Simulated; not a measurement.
Runs of the program on VRu. It takes space group Pm-3m (No. 221, cubic). Conventional cell: a = 2.990 Å, b = 2.990 Å, c = 2.990 Å, α = 90.00°, β = 90.00°, γ = 90.00°. Around Ru (site symmetry m-3m) lie 8 V at 2.59 Å. V (site symmetry m-3m) has 8 Ru at 2.59 Å as nearest neighbours.

| spin | k mesh | gap on the mesh (eV) | pressure (GPa) | moment (μB) |
| --- | --- | --- | --- | --- |
| collinear, ferrimagnetic start | 9 × 9 × 9 | none | 4.5 | 0.50 |
| collinear, random start | 9 × 9 × 9 | none | 4.5 | 0.50 |
| collinear, ferromagnetic start | 9 × 9 × 9 | none | 4.5 | 0.50 |
| non-collinear, random start | 7 × 7 × 7 | none | 3.7 | 0.00 |
| collinear, antiferromagnetic start | 9 × 9 × 9 | none | 4.5 | 0.50 |
| off | 9 × 9 × 9 | none | (a) | - |

Alike in all rows: task single point; level PBE; potentials or basis built-in PAW; cell as given; cutoff (eV) 420; smearing fermi-dirac 0.05 eV.

Q: Estimate the missing entries.

A: (a) 4.0.

Caveats: the starting moments weren't kept (some runs).

A k mesh can miss the band edges, and the runs leave out spin-orbit coupling on Ru.

A gap of «none» marks a metal or a gap under the smearing width.

Time and hardware: 6 timed runs behind this (PBE single point; inputs of 2 atoms) needed 0.68 to 11 s of wall time each (median 4.6 s), on 2 threads of Arm Neoverse V1. Launch command: `dft run input.yaml --threads 2 --pin off --max-ram 5632MiB --backend cpu --events-out ev --progress --plain --runs-dir out`. The hosts were shared with other jobs. The program was a development build.
